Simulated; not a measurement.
# Property card for HgF

Theory: DFT PBE+D3(BJ), scalar-relativistic, plane waves, PAW.

Settings: cutoff 420 eV, Γ-centred mesh 10×10×10 on the computed 4-atom cell, Gaussian smearing of 0.02 eV; no spin polarisation.

The structure is relaxed at this level of theory with its symmetry kept. Whether it is the stable form of this composition wasn't checked.

```
CELL_PARAMETERS angstrom
-1.87475 1.87475 5.47226
1.87475 -1.87475 5.47226
1.87475 1.87475 -5.47226
ATOMIC_POSITIONS crystal
Hg 0.11647 0.11647 0.00000
Hg 0.88353 0.88353 0.00000
F 0.31335 0.31335 0.00000
F 0.68665 0.68665 0.00000
```

* Space group: I4/mmm (No. 139)
* Volume per atom: 19.23 Å³
* Kohn–Sham band gap: 1.73 eV
* Löwdin character of the top 1 eV of the valence band: Hg 6s 46 %, F 2p 42 %, unprojected 4 %
* Löwdin character of the lowest 1 eV of the conduction band: Hg 6s 66 %, F 2p 19 %, Hg 5d 10 %
* Bader charges (e): Hg (2 in the cell) 0.68, F (2 in the cell) -0.68

Spin-orbit coupling is left out, which matters for the bands of heavy elements.

Run time: a run of the PBE+D3(BJ) single point behind this (4 atoms in its input) took 76 s of wall time on one thread of Arm Neoverse V1. The host was shared with other jobs. The program was a development build.
